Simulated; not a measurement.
Input and command of a plane-wave DFT calculation:

```yaml
crystal:
  lattice:
    - [2.2711607384, -5.4531255303, 0.0066599696]
    - [2.2711607384, 5.4531255303, -0.0066599696]
    - [0.0, -0.0096746669, 7.7759954224]
  atoms:
    - { symbol: Ca, position: [0.6498541049, 0.3648795024, 0.1199981093] }
    - { symbol: Ca, position: [0.6327592431, 0.3520494127, 0.6305334374] }
    - { symbol: Ca, position: [0.3648795024, 0.6498541049, 0.3800018907] }
    - { symbol: Ca, position: [0.3520494127, 0.6327592431, 0.8694665626] }
    - { symbol: Si, position: [0.9113206499, 0.0615588957, 0.1176225872] }
    - { symbol: Si, position: [0.925807269, 0.0635840399, 0.6243656996] }
    - { symbol: Si, position: [0.0615588957, 0.9113206499, 0.3823774128] }
    - { symbol: Si, position: [0.0635840399, 0.925807269, 0.8756343004] }
    - { symbol: H, position: [0.2465202156, 0.2465202156, 0.25] }
basis:
  ecutwfc: 420
kpoints:
  mp_grid: { grid: [8, 8, 4] }
hamiltonian:
  xc: pbe
scf:
  occupations: { method: gaussian, width: 0.1 }
output:
  forces: true
  stress: true
  eigenvalues: true
relax:
  adjacent_minimum: "off"
  f_tol: 0.025
  max_steps: 70
  cell: { stress_tol: 0.12 }
```

```bash
dft run input.yaml --threads 2 --pin off --max-ram 5120MiB --backend cpu --events-out ev --progress --plain --runs-dir out
```

Processor: Intel(R) Xeon(R) Platinum 8375C CPU @ 2.90GHz (Ice Lake), 2 threads, on a host shared with other jobs.

Q: How long does it run, and how much memory does it take?

A: About 61 s on 2 threads of Intel(R) Xeon(R) Platinum 8375C CPU @ 2.90GHz (Ice Lake) (shared host), peak memory 0.76 GiB. It solves 38 bands at 78 k points (the mesh reduced by the symmetry that the task leaves, which can be less than the crystal's) with about 3771 plane waves (on the last cell), in 16 SCF iterations over 3 ionic steps.
